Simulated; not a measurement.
NbSbO₄: which input changes reach the field gradients?

Cell: a COD entry (perhaps calculated rather than measured), atoms as given.

Space group Pna2_1 (No. 33); a = 5.5570, b = 4.9320, c = 11.7950 Å.

```csv
site,Wyckoff,site symmetry,x,y,z
Nb,4a,1,0.1055,0.9917,0.0000
Sb,4a,1,0.4745,0.0516,0.2484
O9,4a,1,0.3697,0.2767,0.9557
O13,4a,1,0.1779,0.8345,0.8495
O17,4a,1,0.4182,0.7888,0.0582
O21,4a,1,0.1529,0.1676,0.1603
```

One atom of each set is listed.

Reference run. All values are calculated (DFT, PBE, plane waves and PAW, scalar-relativistic, 420 eV cutoff, Γ-centred 4×4×2 k-points, Fermi–Dirac smearing 0.02 eV), not measured.

It gives V_zz (10²¹ V/m²) Sb -33.0 (η 0.38), Nb 8.52 (η 0.61), O21 -7.29 (η 0.87), among others. Each of these runs changes the input as listed (caps on SCF iterations aside):

A. basis.ecutwfc: not typed → 25.7 Ry
B. scf.eigensolver.kind: not typed → davidson; hamiltonian.dispersion: not typed → d3bjatm; kpoints.mp_grid.grid: [4, 4, 2] → [2, 2, 1]

(1) Which of these changes matter for the gradients?

Answers

(1) 

| run | Sb V_zz (η) | Nb V_zz (η) | O21 V_zz (η) | largest change of a gradient tensor, all atoms | note |
| --- | --- | --- | --- | --- | --- |
| A | -32.9 (0.38) | 8.53 (0.61) | -7.18 (0.86) | 0.11 | converged; cutoff below the recommended one |
| B | -33.1 (0.37) | 8.44 (0.68) | -7.34 (0.86) | 0.30 | converged; mesh coarser than the reference's |

Run B moves them most, on Nb (V_zz from 8.52 to 8.44); against its own size the tensor moves most on O9 among sites above 0.3 (by 0.13, V_zz from 1.97 to 1.99).

In run B the shift comes from kpoints.mp_grid.grid: the other keys steer the path to self-consistency or leave the density as it is.

On the reference run: The calculated pressure of 7 GPa (PBE) comes partly from the unrelaxed atoms: it is 3.7 GPa once they are relaxed in the same cell. The largest force is 0.8 eV/Å, so the atoms aren't at the calculated equilibrium and relaxing them would move these values. Without spin–orbit coupling (the program notes it for Nb and Sb) the gradients can shift by some per cent, and by up to a factor of two, as the program warns. With these PAW files V_zz is typically within 2 to 3 % of all-electron values, but misses above 10 % occur on Sb.

Cost: 4 timed runs behind this (inputs of 24 atoms) took 21 s to 7.3 min of wall time each, on one thread of Arm Neoverse V2. Launch command: `dft run input.yaml --threads 1 --pin off --max-ram 3072MiB --backend cpu --events-out ev --progress --plain --runs-dir out`. The hosts were shared, and the program was a development build.
